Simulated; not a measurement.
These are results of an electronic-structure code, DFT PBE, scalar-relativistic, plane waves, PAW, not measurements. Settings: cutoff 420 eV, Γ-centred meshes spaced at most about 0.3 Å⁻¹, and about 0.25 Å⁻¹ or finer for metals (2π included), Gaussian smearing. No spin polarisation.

All energies are static (0 K, no zero-point motion).

Two forms of ZrSe₃ were relaxed alike.

A.

```cif
data_structure
_symmetry_space_group_name_H-M 'P2_1/m'
_symmetry_Int_Tables_number 11
_cell_length_a 5.4842
_cell_length_b 3.7799
_cell_length_c 10.2856
_cell_angle_alpha 90.000
_cell_angle_beta 97.056
_cell_angle_gamma 90.000
_cell_volume 211.60
loop_
_atom_site_label
_atom_site_type_symbol
_atom_site_symmetry_multiplicity
_atom_site_Wyckoff_symbol
_atom_site_fract_x
_atom_site_fract_y
_atom_site_fract_z
_atom_site_occupancy
Zr1 Zr 2 e 0.28345 0.25000 0.64525 1
Se1 Se 2 e 0.10387 0.75000 0.80497 1
Se2 Se 2 e 0.53685 0.75000 0.80489 1
Se3 Se 2 e 0.23835 0.75000 0.44956 1
```

B.

```cif
data_structure
_symmetry_space_group_name_H-M 'Pm-3n'
_symmetry_Int_Tables_number 223
_cell_length_a 5.4040
_cell_length_b 5.4040
_cell_length_c 5.4040
_cell_angle_alpha 90.000
_cell_angle_beta 90.000
_cell_angle_gamma 90.000
_cell_volume 157.82
loop_
_atom_site_label
_atom_site_type_symbol
_atom_site_symmetry_multiplicity
_atom_site_Wyckoff_symbol
_atom_site_fract_x
_atom_site_fract_y
_atom_site_fract_z
_atom_site_occupancy
Zr1 Zr 2 a 0.00000 0.00000 0.00000 1
Se1 Se 6 c 0.00000 0.50000 0.25000 1
```

Question: Which is lower in energy, and by how much?

Answer: A is lower, by 0.39 eV/atom. A has space group P2_1/m (No. 11), 26.5 Å³/atom and a gap of 0.45 eV on its mesh; B has space group Pm-3n (No. 223), 19.7 Å³/atom and no gap. Counting Se atoms around Zr (those within 1.25 times the shortest such distance or 1.15 times the sum of covalent radii), A has Zr 8 and B has Zr 12. A holds Se–Se pairs (shortest 2.37 Å); in B the shortest Se–Se distance is 2.70 Å, near bonding range too. In A, Zr is surrounded by 8 Se at 2.75–2.91 Å; Se on its first site is surrounded by 1 Se at 2.37 Å and 2 Zr at 2.76 Å; Se on its second site has 1 Se at 2.37 Å and 2 Zr at 2.76 Å; 1 more site not described. In B, around Zr lie 12 Se at 3.02 Å; Se is surrounded by 2 Se at 2.70 Å, 4 Zr at 3.02 Å and 8 Se at 3.31 Å. Origin: A, reached from a cell as deposited in COD, among other starts; B, invented.

No dispersion correction is applied, so the spacing and binding between layers, chains or molecules are poorly described (P2_1/m), and this can change margins and order among such cells. Kohn–Sham gaps at this level usually fall short of measured ones. Cells relaxed within their symmetry can be saddle points.

The lower energy of A fits its ionic-covalent electron count, Zr⁴⁺(Se₂)²⁻Se²⁻. One Se–Se bond per formula unit, at 2.37 Å, lets zirconium give up all its valence electrons. The filled states are then mainly Se 4p and the empty ones mainly Zr 4d, with the Se–Se σ* level also unoccupied, which accounts for the gap.

In B all Se atoms are equivalent and form evenly spaced chains, whose 2.70 Å contacts are too long for full single bonds. No separation into diselenide and selenide is possible, so the electrons left over probably partly fill Se–Se antibonding bands, consistent with the missing gap. The twelve Zr–Se contacts are also longer than any of the eight in A, so the higher coordination number doesn't mean stronger bonding.

B is much the denser form, so compression would favour it relative to A, though this doesn't make it a likely high-pressure phase. The comparison also leaves open whether A is stable against decomposition into ZrSe₂ and selenium.
